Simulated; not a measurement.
# Sb: the effect of functional

Crystal: Sb.

```
Sb
1.0
     0.00000    2.32284    2.32284
     2.32284    0.00000    2.32284
     2.32284    2.32284    0.00000
Sb
1
Direct
  0.00000 0.00000 0.00000
```

This isn't the form of Sb at room conditions, which is rhombohedral.

The cell isn't the ideal one: volume scaled by 0.94.

Alike in all runs:

```yaml
Program: an electronic-structure code
Task: single point
Potentials_or_basis: all-electron LAPW, scalar-relativistic
Basis_error_allowed: 0.001 eV/atom
k_mesh: 10 × 10 × 10
Occupations: fermi-dirac, width 0.05 eV
Spin: no spin polarisation
```

```csv
functional,cutoff,pressure (GPa)
LDA,166 eV (chosen from the basis error),1.7
PBEsol,166 eV (chosen from the basis error),2.9
r2SCAN,165 eV (chosen from the basis error),?
```

Task: What does the run with functional r2SCAN give?

Result: Pressure 5.6 GPa.

Runs at the PBE level aren't shown here.

Wall-clock times: PBEsol single point, 3 s; LDA single point, 3.5 s; r2SCAN single point, 4.4 s. They ran on one thread of Arm Neoverse V1. This isn't a like-for-like benchmark. The hosts were shared with other jobs. The program was a development build.
